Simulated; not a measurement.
CsCl-type LaZn: a workflow

**What was measured.** A cell as deposited of cubic LaZn (space group Pm-3m), temperature not stated, from the Crystallography Open Database (1963), has a = 3.750 Å and 26.37 Å³/atom.

The computed numbers are results of r²SCAN, scalar-relativistic (no spin polarisation) in a plane-wave PAW code at 500 eV, 10×10×10 k-mesh, Gaussian smearing of 0.05 eV; PAW files: the program's generated set soft_2.

The start was a prototype's sites filled with these elements; the Crystallography Open Database holds the compound in this structure.

Starting cell, 1 % over the database's volume:

```yaml
crystal:
  lattice:
    - [3.76246, 0.00000, 0.00000]
    - [0.00000, 3.76246, 0.00000]
    - [0.00000, 0.00000, 3.76246]
  atoms:
    - { symbol: La, position: [0.00000, 0.00000, 0.00000] }
    - { symbol: Zn, position: [0.50000, 0.50000, 0.50000] }
```

The steps in volume:

```csv
run,level,k-mesh,kind,V (Å³/atom),P (GPa),E − E(final) (meV/atom),gap on the mesh (eV)
1,"PBE, 420 eV",6×6×6,fixed cell,26.63,0.0,–,metal
2,r²SCAN,10×10×10,fixed cell,26.63,-0.3,0.2,metal
3,r²SCAN,10×10×10,fixed cell,26.52,-0.1,0.0,metal
4,r²SCAN,10×10×10,fixed cell,26.46,0.0,0.0,metal
```

The cell is relaxed to zero pressure at this level.

The final structure (symmetry read at 0.01 Å). Symmetry: Pm-3m, No. 221, cubic system. The conventional cell has a = 3.754 Å, b = 3.754 Å, c = 3.754 Å, α = 90.00°, β = 90.00°, γ = 90.00°. La (site symmetry m-3m) has 8 Zn at 3.25 Å as nearest neighbours. Zn (site symmetry m-3m) is surrounded by 8 La at 3.25 Å. (Shells end 15 % past the nearest neighbour.)

At the final geometry the gap, band path included, is zero (metallic). The equation of state gives B0 = 50 GPa and B0′ = 4.1. Against the elements' standard states, run alike and uncorrected, the formation energy is -0.32 eV/atom. The runs in the table took roughly 0.8 core-minutes.

**What lies behind the numbers.**

With 23 valence electrons in the calculation's cell and no magnetic order, the bands, two electrons each, can't all be full or empty: band theory demands a metal. (Only strong correlation, outside this picture, could make a Mott insulator of it.)

**Comparison.** The computed cell (3.754 Å, 26.46 Å³/atom) differs from the database's by +0.4 % in volume, about +0.1 % in length. Agreement this close is partly luck: the calculation is for a static lattice, the crystal has zero-point motion and thermal expansion, roughly 0.9 to 2.4 % in volume at 300 K (room temperature assumed) by Grüneisen's rule, γ·3k_BT/(B0·V0) with γ of 1 to 2.5.

Spin–orbit coupling, which matters for such heavy elements, is left out.
